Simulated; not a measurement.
## Calculated with an electronic-structure code: CuAgO2, single run

Run with:

```bash
dft run input.yaml --threads 1 --pin off --max-ram 2560MiB --backend cpu --events-out ev --progress --plain --runs-dir out
```

Input:

```yaml
crystal:
  lattice:
    - [5.82140291, 0.0, 0.0]
    - [0.0, 2.7850079, 0.0]
    - [-1.87432759, 0.0, 5.73246963]
  atoms:
    - { symbol: O, position: [0.2969, 0.504, 0.3561] }
    - { symbol: O, position: [0.7031, 0.004, 0.1439] }
    - { symbol: O, position: [0.7031, 0.496, 0.6439] }
    - { symbol: O, position: [0.2969, 0.996, 0.8561] }
    - { symbol: Cu, position: [0.5, 0.0, 0.5] }
    - { symbol: Cu, position: [0.5, 0.5, 0.0] }
    - { symbol: Ag, position: [0.0, 0.0, 0.0] }
    - { symbol: Ag, position: [0.0, 0.5, 0.5] }
kpoints:
  mp_grid: { grid: [3, 6, 3], shift: [0, 0, 0] }
magnetization:
  spin_polarized: true
scf:
  occupations: { method: fermi_dirac, width: 0.0421 }
  algorithm: direct_min
hamiltonian:
  pseudopotentials: { kind: paw }
  xc: r2scan
basis:
  ecutwfc: 500
output:
  forces: true
  stress: true
  eigenvalues: true
```

Origin of the cell: a database entry, scaled a little.

Output (shortened):

```
SCF iter   1: F=—  HF=-30739.598044 eV  Δρ=6.44e-2  dr2=1.33e1  dr2_τ=6.50e-2  dr2_m=0.00e0  M=0.000 μB ∫|m|=0.000 μB
SCF iter   2: F=—  HF=-30738.360827 eV  Δρ=1.32e-2  dr2=9.06e-1  dr2_τ=8.23e-3  dr2_m=0.00e0  M=0.000 μB ∫|m|=0.000 μB  defer=18
SCF iter   3: F=—  HF=-30738.159302 eV  Δρ=4.68e-3  dr2=9.67e-2  dr2_τ=5.51e-4  dr2_m=0.00e0  M=0.000 μB ∫|m|=0.000 μB  defer=28
SCF iter   4: F=—  HF=-30738.146506 eV  Δρ=8.16e-4  dr2=2.31e-3  dr2_τ=2.20e-5  dr2_m=0.00e0  M=0.000 μB ∫|m|=0.000 μB  defer=16
SCF iter   5: F=—  HF=-30738.146197 eV  Δρ=2.24e-4  dr2=1.34e-4  dr2_τ=2.92e-6  dr2_m=0.00e0  M=0.000 μB ∫|m|=0.000 μB  defer=6
SCF iter   6: F=—  HF=-30738.146180 eV  Δρ=5.56e-5  dr2=8.35e-6  dr2_τ=1.01e-7  dr2_m=0.00e0  M=0.000 μB ∫|m|=0.000 μB  defer=2
SCF iter   7: F=—  HF=-30738.146178 eV  Δρ=1.25e-5  dr2=4.93e-7  dr2_τ=6.50e-9  dr2_m=0.00e0  M=0.000 μB ∫|m|=0.000 μB
SCF iter   8: F=—  HF=-30738.146178 eV  Δρ=3.43e-6  dr2=3.47e-8  dr2_τ=3.03e-10  dr2_m=0.00e0  M=0.000 μB ∫|m|=0.000 μB
SCF iter   9: F=-30738.146178 eV  HF=-30738.146178 eV  Δρ=8.58e-7  dr2=2.51e-9  dr2_τ=2.90e-11  dr2_m=0.00e0  M=0.000 μB ∫|m|=0.000 μB
SCF iter  10: F=-30738.146178 eV  HF=-30738.146178 eV  Δρ=8.51e-7  dr2=2.55e-9  dr2_τ=2.83e-11  dr2_m=0.00e0  M=0.000 μB ∫|m|=0.000 μB (applied; sched 2.51e-12)
SCF 1 converged in 10 iterations: F = -30738.146178 eV  dr2 = 2.55e-9
SCF converged after 10 iterations
Magnetization: 0.0000 μB (50.0000 up, 50.0000 down)
Absolute magnetization: 0.0000 μB (∫|ρ↑−ρ↓|)
Spin contamination: 0.0000 ħ² per cell (⟨S²⟩ above its minimum at these occupations)
Per-site moments (μB) at R_I (Å): [(0.0, 0.763012), (0.0, 0.763012), (0.0, 0.763012), (0.0, 0.763012), (0.0, 0.763012), (0.0, 0.763012), (0.0, 0.891702), (0.0, 0.891702)]
Free energy (F): -30738.146178 eV
Harris-Foulkes:  -30738.146178 eV  (|F-HF|=2.72e-9)
Internal energy: -30738.140671 eV  (E = F + TS)
E sigma→0 (E₀):  -30738.143424 eV
Entropy (-TS):   -0.005506 eV (-0.688 meV/atom)
Fermi energy:    11.931525 eV
--- Per-component energies (eV) ---
  E_band       = -1576.937247
  E_kinetic    = 2347.242022
  E_local      = -15593.620734  (includes V_loc(G=0)·N_el)
  E_nonlocal   = 1131.128910
  E_hartree    = 6797.095597
  E_xc         = -814.029387
  E_vxc        = -1190.682157  (∫ρ·V_xc dr)
  E_paw        = -11821.598958  (= ΣΔE_a)
  E_vpaw       = -1946.847474  (= ΣTr[D̂ρ^β])
  E_aug_tail   = 0.004363  (compensation charges beyond the density's cutoff)
  E_vtau       = 81.645268  (kinetic-family band-sum trace: ∫τ·v_τ [+ j·A + Jᵃ·Aᵃ] dr)
  E_ewald      = -12782.613883
  E_core_change = -1.748601  (= ΣΔE_core)
  E_smearing   = -0.005506  (= −TS)
  Σ components = -30738.146178   (vs F -30738.146178, Δ=0.00e0)
--- Forces (eV/Å), atoms counted from 1 ---
  atom   1  O      0.041094    -0.129515     0.084770
  atom   2  O     -0.041094    -0.129515    -0.084770
  atom   3  O     -0.041094     0.129515    -0.084770
  atom   4  O      0.041094     0.129515     0.084770
  atom   5  Cu    -0.000000     0.000000     0.000000
  atom   6  Cu     0.000000     0.000000     0.000000
  atom   7  Ag     0.000000     0.000000     0.000000
  atom   8  Ag     0.000000     0.000000     0.000000
  max |Σ_I F_I| component: 0.0 eV/Å
--- Stress (GPa, compression-positive) ---
        1.601544      -0.000000      -0.352907
       -0.000000       0.839718      -0.000000
       -0.352880      -0.000000       1.336952
  P = ⅓ Tr σ = 1.2594 GPa (12.594 kbar)
```

Caveats: no moments, though an odd count or open d shells may carry them; spin is on but no moment was typed; the k mesh is coarse if the cell is a metal.

The run took 3.4 min on 1 thread of Intel(R) Xeon(R) Platinum 8488C (Sapphire Rapids), on a shared host, peak memory 1.2 GiB, from the program's own first density.
